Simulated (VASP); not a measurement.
Crystal: SrHI.

```
I Sr H
1.0
     4.37100    0.00000    0.00000
     0.00000    4.37100    0.00000
     0.00000    0.00000    8.45000
I Sr H
2 2 2
Direct
  0.50000 0.00000 0.30000
  0.00000 0.50000 0.70000
  0.50000 0.00000 0.80000
  0.00000 0.50000 0.20000
  0.50000 0.50000 0.00000
  0.00000 0.00000 0.00000
```

- Program: VASP 6.6.1
- Task: single point
- Functional: PBEsol
- Potentials or basis: VASP PAW PBE potentials, release 64 (I, Sr_sv, H)
- Cutoff: 520 eV
- k mesh: 6 × 6 × 3
- Occupations: fermi-dirac, width 0.05 eV
- Spin: no spin polarisation

On this cell: pressure -0.5 GPa; largest force 1.697 eV/Å; band gap on the k mesh 2.19 eV, indirect (least direct gap 2.34 eV).

The same run follows on a disturbed copy (atoms moved at random, drawn with an rms of 0.05 Å):

```
CELL_PARAMETERS angstrom
4.37100 0.00000 0.00000
0.00000 4.37100 0.00000
0.00000 0.00000 8.45000
ATOMIC_POSITIONS crystal
I 0.49711 0.00910 0.29868
I 0.00447 0.50953 0.70172
Sr 0.49466 0.00191 0.80330
Sr 0.00775 0.49724 0.20039
H 0.50560 0.48399 0.99817
H 0.01270 0.99331 0.00319
```

Task: What does the disturbed cell give?

Result: The energy moves by +0.8 meV/atom; pressure -0.3 GPa; largest force 1.714 eV/Å; band gap on the k mesh 2.21 eV, indirect (least direct gap 2.36 eV).

Forces on the atoms (eV/Å):
```
I    0.202 -0.228  1.013
I   -0.151 -0.148 -0.995
Sr   0.171  0.098  1.665
Sr  -0.161  0.161 -1.699
H   -0.021  0.083  0.031
H   -0.040  0.034 -0.015
```

Stress tensor (GPa, compression positive):
```
 1.00 -0.02  0.30
-0.02  0.81 -0.11
 0.30 -0.11 -2.79
```

Caveats: the PAW data sets were made with another functional, which shifts forces and pressure a little; spin-orbit coupling is left out, which moves the levels of the heavy elements; an odd mesh through Γ misses points on the zone boundary, where band edges often lie.

Of two timed runs behind this (PBEsol single point; inputs of 6 atoms), the shorter needed 88 s of wall time and the longer 2.6 min, on 2 MPI ranks of Intel Xeon Platinum 8259CL (Skylake/Cascade Lake). Launch command: `mpirun -np 2 vasp_std > vasp.out`. The hosts were shared, so the times are rough.
